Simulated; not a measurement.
Here is a calculation.

File input.yaml:

```yaml
crystal:
  lattice:
    - [2.0284, 1.171097286, 6.924]
    - [-2.0284, 1.171097286, 6.924]
    - [0.0, -2.342194572, 6.924]
  atoms:
    - { symbol: Yb, position: [0.5, 0.5, 0.5], spin: 1.0 }
    - { symbol: Se, position: [0.75762, 0.75762, 0.75762] }
    - { symbol: Se, position: [0.24238, 0.24238, 0.24238] }
    - { symbol: Na, position: [0.0, 0.0, 0.0] }
hamiltonian:
  xc: pbe
  pseudopotentials: { kind: paw }
magnetization:
  spin_polarized: true
kpoints:
  mp_grid: { grid: [8, 8, 8] }
  band_path:
    path:
      - [[0.0, 0.0, 0.0], [0.5, 0.0, 0.0], [0.5, 0.1857379787, -0.1857379787]]
      - [[0.8142620213, 0.5, 0.1857379787], [0.5, 0.5, 0.5], [0.0, 0.0, 0.0], [0.3428689893, 0.0, -0.3428689893]]
      - [[0.6571310107, 0.3428689893, 0.0], [0.5, 0.5, 0.0], [0.6571310107, 0.6571310107, 0.1857379787], [0.5, 0.5, 0.5]]
      - [[0.5, 0.0, 0.0], [0.8142620213, 0.3428689893, 0.3428689893]]
    npoints: 14
scf:
  occupations: { method: fermi_dirac, width: 0.05 }
  n_extra_bands: 10
output:
  forces: true
  stress: true
  eigenvalues: true
  fatbands: false
```

Potentials or basis: built-in PAW.

Command:

```console
$ dft run input.yaml --threads 2 --pin off --max-ram 5632MiB --backend cpu --events-out ev --progress --plain --runs-dir out
```

Task: Predict the largest force.

Result: 0.247 eV/Å.

Task: Predict the band gap on the k mesh.

Result: None (metal or under the smearing width).

Forces in eV/Å, atoms in the order of the input:
```
Yb   0.000  0.000  0.000
Se   0.000  0.000 -0.247
Se   0.000  0.000  0.247
Na   0.000  0.000  0.000
```

Caveat: spin-orbit coupling is left out, which moves the levels of the heavy elements; without U or exact exchange the f levels are misplaced, which can close gaps and shift moments and volumes. With open d or f shells a metallic result of PBE can be an artefact of self-interaction; +U or a hybrid may open a gap.
